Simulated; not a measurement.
## Pressure against volume in CrB2

It was relaxed at this level from a cell as deposited in COD.

These are results of DFT PBE, scalar-relativistic, plane waves, PAW, not measurements. Settings of the last relaxation (3-atom cell): 420 eV, 18×18×16 k points, Gaussian smearing of 0.10 eV, collinear spin.

```
Cr B
1.0
     2.95854    0.00000    0.00000
    -1.47927    2.56217    0.00000
     0.00000    0.00000    3.02943
Cr B
1 2
Direct
  0.00000 0.00000 0.00000
  0.33333 0.66667 0.50000
  0.66667 0.33333 0.50000
```

The cell was set to several volumes, with shape and atoms relaxed at each where symmetry leaves them free. Pressure is positive in compression, and energies count from the lowest row. No row has a gap on its mesh.

```tsv
row	V (Å³/atom)	P (GPa)	ΔE (meV/atom)	largest moment (μB)
1	6.736	38.48	99.7	0.00
2	6.966	?	?	?
3	7.195	17.36	23.9	0.68
4	7.425	8.09	5.5	0.84
5	7.655	-0.03	0.0	1.00
6	7.884	-6.39	5.0	1.25
7	8.114	-11.90	18.1	1.44
8	8.420	-18.05	47.1	1.64
```

Problem. Find B = −V·ΔP/ΔV from rows 4 and 6 and from rows 1 and 3, and from the two its slope B′ and its value B0 at zero pressure.

Solution. Rows 4 and 6 give −(7.425 + 7.884)/2 × (-6.39 − (8.09))/(7.884 − 7.425) = 241.5 GPa at a mean pressure of 0.85 GPa. Rows 1 and 3 give −(6.736 + 7.195)/2 × (17.36 − (38.48))/(7.195 − 6.736) = 320.5 GPa at a mean pressure of 27.92 GPa. So B′ = (320.5 − 241.5)/(27.92 − (0.85)) = 2.92 and B0 = 241.5 − 2.92 × (0.85) = 239.0 GPa. A third-order Birch–Murnaghan fit to all the energies gives B0 = 233.5 GPa and B′ = 3.5.

Problem. Estimate the pressure and energy of row 2.

Solution. From row 5, V0 = 7.655 × (1 + (-0.03)/239.0) = 7.654 Å³/atom. Murnaghan's form P = (B0/B′)·[(V0/V)^B′ − 1] gives (239.0/2.92) × [(7.654/6.966)^2.92 − 1] = 25.91 GPa; the computed pressure is 25.65 GPa, so the estimate is off by +0.26 GPa. The work of compression from row 3, with the mean of the two pressures, gives ΔE = 23.9 + (25.91 + 17.36)/2 × (7.195 − 6.966)/160.2 × 1000 = 54.8 meV/atom (1 eV/Å³ = 160.2 GPa); the computed value is 54.2 meV/atom. Its largest moment is 0.32 μB.

Another magnetic order may lie lower. All volumes keep the k mesh of the relaxed cell. The moments change along the series, which bends the curve. A later test with randomly moved atoms came back to the same energy, though modes that don't fit the test's cell weren't probed.

Wall-clock times with 3 atoms in the input, where recorded: PBE fixed-volume relaxation (7 runs), 59 s to 2.2 min each; PBE cell relaxation, 92 s. They ran on one thread of Intel Xeon at 2.7 GHz. Launch command: `dft run input.yaml --threads 1 --pin off --max-ram 2560MiB --backend cpu --events-out ev --progress --plain --runs-dir out`. Each time covers all that its run computed. The hosts were shared, so the times are rough. The program was a development build.
